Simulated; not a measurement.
The system is MgBr2.

```
CELL_PARAMETERS angstrom
3.81000 0.00000 0.00000
-1.90500 3.29956 0.00000
0.00000 0.00000 6.26000
ATOMIC_POSITIONS crystal
Br 0.66667 0.33333 0.75000
Br 0.33333 0.66667 0.25000
Mg 0.00000 0.00000 0.00000
```

Base run:

| Property | Result |
| --- | --- |
| Program | unnamed code |
| Functional | HSE06 |
| Potentials or basis | built-in PAW |
| Cutoff | 420 eV |
| Density cutoff | 1680 eV |
| k mesh | 6 × 6 × 4 |
| Occupations | fixed |
| Spin | no spin polarisation |

Its results: band gap on the k mesh 5.48 eV, direct; largest force 0.495 eV/Å.

Question: The run is repeated on the same cell with these changes: functional from HSE06 to PBE0; level from hse06 to pbe0. What comes out?

Answer: Band gap on the k mesh 6.18 eV, direct; largest force 0.489 eV/Å.

Caveats: the cell's inner coordinates are idealised or old, which leaves forces on the atoms; the PAW data sets come from PBE, with cores solved anew for the run's functional, which leaves a small shift of forces and pressure.

Not every run made on this cell is shown here.

Wall-clock times with 3 atoms in the input: PBE0 band structure, 28 s; HSE06 band structure, 37 s. They ran on one NVIDIA H100 GPU, with 2 threads of AMD EPYC 7R13 (Zen 3). Each time covers all that its run computed. The hosts were shared, and the program was a development build.
